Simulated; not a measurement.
# LiPb: properties at the relaxed cell

An exercise on one series of results from a longer session: the logs are not shown, and one member is left open.

Method: DFT PBE, scalar-relativistic, plane waves, PAW.

1 further run of the same task is left out (set aside as unsound or not needed).

**The structure to begin with**

It takes space group Pm-3m (No. 221, cubic). The conventional cell has a = 3.576 Å, b = 3.576 Å, c = 3.576 Å, α = 90.00°, β = 90.00°, γ = 90.00°. Around Li (site symmetry m-3m) lie 8 Pb at 3.10 Å. Pb (site symmetry m-3m) is surrounded by 8 Li at 3.10 Å.

As a file:

```xyz
2
Lattice="3.5761 0.0000 0.0000 0.0000 3.5761 0.0000 0.0000 0.0000 3.5761" Properties=species:S:1:pos:R:3 pbc="T T T"
Li    1.7881    1.7881    1.7881
Pb    0.0000    0.0000    0.0000
```

This cell was relaxed beforehand with the same method: volume 22.87 Å³/atom, gap on the mesh none (metal).

The first run:

input.yaml

```yaml
crystal:
  lattice:
    - [3.576138414, 0.0, 0.0]
    - [0.0, 3.576138414, 0.0]
    - [0.0, 0.0, 3.576138414]
  atoms:
    - { symbol: Li, position: [0.5, 0.5, 0.5] }
    - { symbol: Pb, position: [0.0, 0.0, 0.0] }
basis:
  ecutwfc: 420
kpoints:
  mp_grid: { grid: [12, 12, 12] }
  band_path:
    path:
      - [[0.0, 0.0, 0.0], [0.0, 0.5, 0.0], [0.5, 0.5, 0.0], [0.0, 0.0, 0.0], [0.5, 0.5, 0.5], [0.0, 0.5, 0.0]]
      - [[0.5, 0.5, 0.5], [0.5, 0.5, 0.0]]
    npoints: 14
hamiltonian:
  xc: pbe
scf:
  occupations: { method: gaussian, width: 0.1 }
  n_extra_bands: 6
output:
  forces: true
  stress: true
  eigenvalues: true
  populations: true
  dos: { projected: true, de: 0.02, nscf_kmesh: { grid: [18, 18, 18] } }
  bader: true
  write_density: true
  write_potential: true
  elf: true
  volumetric_format: npy
```

Started as:

```bash
$ dft run input.yaml --threads 1 --pin off --max-ram 2560MiB --backend cpu --events-out ev --progress --plain --runs-dir out
```

Steps of the session up to this table: Static run: bands, density of states and charges; The cell as listed, for comparison; Point at V/V0 = 0.97; Volume × 1.03; Point at V/V0 = 0.94; Point at V/V0 = 1.06; Volume × 0.91; Volume × 1.10; Point at V/V0 = 0.88.

One table of the session follows, with a row left open; its other results are not shown here.

It belongs to the step «Energy against volume». 

```
volume (Å³/atom)  energy above the lowest point (meV/atom)  pressure (GPa)
          20.123                                      40.8            5.40
          20.809                                      21.4            3.70
          21.495                                         ?               ?
          22.181                                       2.0            1.01
          22.867                                       0.0           -0.03
          23.553                                       2.1           -0.92
          24.239                                       7.8           -1.68
          25.154                                      19.9           -2.52
```

Estimate the missing values for volume (Å³/atom) = 21.495.

Worked estimate for «energy above the lowest point (meV/atom)». A straight line through the neighbours (20.809, 21.4) and (22.181, 2.0) gives 21.4 + (2.0 − 21.4) × (21.495 − 20.809) / (22.181 − 20.809) = 11.7; a parabola fitted to 4 rows on both sides gives 8.8.

The run gave: energy above the lowest point (meV/atom): 8.8; pressure (GPa): 2.24. In «energy above the lowest point (meV/atom)» the line misses by +2.9 and the parabola by 0.0.

Wall times with 2 atoms in the input, where recorded: PBE single point (9 runs), 2.3 to 28 s each; PBE cell relaxation, 19 s. They ran on one thread of Arm Neoverse N1 (where recorded). Each time covers all that its run computed. Some hosts were shared, so the times are rough. The program was a development build.
